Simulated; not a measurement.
**TiPd: computed properties**

The calculation used an electronic-structure code, DFT PBEsol, scalar-relativistic, plane waves, PAW.

Cutoff 420 eV; k points 14×14×14 on the computed 2-atom cell (Γ-centred); Gaussian smearing, width 0.10 eV; no spin polarisation.

The structure is relaxed at this level of theory with its symmetry kept. Whether it is the stable form of this composition wasn't checked.

```xyz
2
Lattice="3.1319 0.0000 0.0000 0.0000 3.1319 0.0000 0.0000 0.0000 3.1319" Properties=species:S:1:pos:R:3 pbc="T T T"
Ti    1.5659    1.5659    1.5659
Pd    0.0000    0.0000    0.0000
```

* Space group: Pm-3m (No. 221)
* Volume per atom: 103.7 bohr³
* Formation energy from the elements' standard states (uncorrected): -0.478 eV/atom
* Kohn–Sham band gap: none (metal)
* Density of states at the Fermi level: 3.11 states/eV per cell
* Löwdin character within 0.5 eV of the Fermi level: Ti 3d 75 %, Pd 4d 14 %, unprojected 9 %
* Bulk modulus: 170 GPa
* Its pressure derivative: 4.5
* Bader charges (e): Ti (1 in the cell) 1.31, Pd (1 in the cell) -1.31

Time and hardware: 11 of the runs behind this took 1.6 to 19 s of wall time each (median 5 s), on 1 to 4 threads of Intel Xeon 6975P-C (Granite Rapids) or Intel Xeon at 2.5 GHz (Skylake/Cascade Lake), where recorded. Some hosts were shared with other jobs. The program was a development build.
